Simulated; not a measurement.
ZnPt: the change of energy less free atoms and pressure with volume per atom

Periodic Kohn-Sham DFT of a crystal at fixed atoms; pressure and stress are positive in compression; the energy is the free energy less that of spherical unpolarised free atoms; site moments are those in the method's own spheres, positive along +z. The results are calculated, by an electronic-structure code.

Cell of the first row (space group P4/mmm, No. 123):
```
cell vectors (Å)
   2.8060     0.0000     0.0000
   0.0000     2.8060     0.0000
   0.0000     0.0000     3.4390
atoms (fractions of the cell vectors)
Zn  0.50000  0.50000  0.50000
Pt  0.00000  0.00000  0.00000
```

Settings of every row: method all-electron LAPW; functional PBE; relativity scalar; k mesh 11x11x9; filling fermi-dirac; smearing width 0.05 eV; basis error target 0.25 meV/atom; nucleus gaussian.

Atom start moment: 0 on all atoms.

Limits: no spin-orbit coupling on heavy atoms.

```csv
row,volume per atom (Å³),energy less free atoms (eV/atom),pressure (GPa)
1,13.539,?,?
2,14.107,-4.1564,6.483
3,14.395,-4.1644,2.504
4,14.683,-4.1657,-1.017
5,15.259,-4.1511,-6.886
```

Question: what energy less free atoms and pressure should row 1 give?

Worked fit of energy less free atoms. Take u = (V_r/V)^(2/3) − 1 with V_r = 14.539 Å³ an atom, which is twice the finite (Eulerian) strain; such expansions in the strain, on which the Birch-Murnaghan equation of state is built, carry the rest volume and the bulk modulus. The shown rows have u = 0.02031, 0.00666, -0.00655, -0.03171. Least squares give energy less free atoms = −4.16583 + 0.1012 × u + 17.846 × u² eV/atom; a straight line predicts inner rows, each left out in turn, worse (root mean square 0.0075 against 7.2e-05 eV/atom). All shown rows lie on it to the printed digit. The withheld row has u = 0.04865, so the fit gives −4.16583 + 0.1012 × (0.04865) + 17.846 × (0.04865)² = -4.1187 eV/atom.

The calculation gave -4.1173 eV/atom. The fit lies 0.0014 eV/atom (2.9 % of the column's range) below it; its largest miss of a shown row is 0.0000 eV/atom. This row lies beyond the range of the fit.

Worked fit of pressure. Take u = (V_r/V)^(2/3) − 1 with V_r = 14.539 Å³ an atom, which is twice the finite (Eulerian) strain; such expansions in the strain, on which the Birch-Murnaghan equation of state is built, carry the rest volume and the bulk modulus. The shown rows have u = 0.02031, 0.00666, -0.00655, -0.03171. Least squares give pressure = 0.6906 + 267.077 × u + 888.16 × u² GPa; a straight line predicts inner rows, each left out in turn, worse (root mean square 0.37 against 0.0095 GPa). The rows lie off it by 0.002, -0.005, 0.004, -0.001 (root mean square 0.0034 GPa). The pressure vanishes at u = -0.0026, or V = 14.6 Å³ an atom, and there the bulk modulus at fixed shape and fractions is B = −V dP/dV = (2/3)(1 + u) dP/du = 175 GPa. Letting shape and atoms relax would as a rule lower it, by much in layered, chain or molecular crystals. The withheld row has u = 0.04865, so the fit gives 0.6906 + 267.077 × (0.04865) + 888.16 × (0.04865)² = 15.786 GPa.

The calculation gave 15.933 GPa. The fit lies 0.147 GPa (0.64 % of the column's range) below it; its largest miss of a shown row is 0.005 GPa. This row lies beyond the range of the fit.

Time and hardware: 5 timed runs behind this (inputs of 2 atoms) needed 42 to 74 s of wall time each (median 48 s), on one thread (processor not recorded). Launch command: `dft run input.yaml --threads 1 --pin off --max-ram 2048MiB --backend cpu --events-out ev --progress --plain --runs-dir out`. The program was a development build.
